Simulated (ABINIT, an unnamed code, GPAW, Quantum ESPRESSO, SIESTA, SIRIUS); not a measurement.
**One calculation of TiRh, 6 ways**

```
Rh Ti
1.0
     2.98800    0.00000    0.00000
     0.00000    2.98800    0.00000
     0.00000    0.00000    3.35000
Rh Ti
1 1
Direct
  0.00000 0.00000 0.00000
  0.50000 0.50000 0.50000
```

Alike in all runs: task single point; functional PBEsol; k mesh 9 × 9 × 8; occupations fermi-dirac, width 0.05 eV; no spin polarisation; no spin-orbit coupling. Pressure is positive in compression and, in plane waves, holds the error of the finite cutoff.

```json
{"program and potentials": "unnamed code, all-electron LAPW, scalar-relativistic", "plane-wave cutoff (eV)": "-", "notes": "-", "pressure (GPa)": "-6.73"}
{"program and potentials": "Quantum ESPRESSO, GBRV 1.5 PBEsol", "plane-wave cutoff (eV)": "612", "notes": "13.5 valence electrons an atom on average", "pressure (GPa)": "-6.69"}
{"program and potentials": "ABINIT, PseudoDojo NC SR PBEsol v0.4.1 standard", "plane-wave cutoff (eV)": "1197", "notes": "14.5 valence electrons an atom on average", "pressure (GPa)": "-6.65"}
{"program and potentials": "GPAW, PAW data sets generated for this functional", "plane-wave cutoff (eV)": "600", "notes": "13.5 valence electrons an atom on average", "pressure (GPa)": "-5.90"}
{"program and potentials": "SIRIUS, PseudoDojo 0.4.1 PBEsol standard (scalar relativistic)", "plane-wave cutoff (eV)": "1202", "notes": "14.5 valence electrons an atom on average", "pressure (GPa)": "-6.65"}
{"program and potentials": "SIESTA, files PseudoDojo sr-pbesol-0.4.1-standard, DZP (energy shift 0.003 Ry; two zetas on semicore shells)", "plane-wave cutoff (eV)": "-", "notes": "atomic basis; 14.5 valence electrons an atom on average", "pressure (GPa)": "-5.83"}
```

The pressure spans -6.73 (unnamed code, all-electron LAPW, scalar-relativistic) to -5.83 GPa (SIESTA, files PseudoDojo sr-pbesol-0.4.1-standard, DZP (energy shift 0.003 Ry; two zetas on semicore shells)), with all-electron results at -6.73. Rows in atomic bases carry the error of their basis and grid, which can be large.

The functional is the same throughout but for its coding, so the spread measures potentials, basis and numerics; runs on potential files found faulty are left out.

Wall-clock times with 2 atoms in the input: PBEsol single point in the unnamed code, 20 s on one thread. Time covers all that its run computed. The hosts were shared, and the unnamed code was a development build. The version of Quantum ESPRESSO was 7.5.
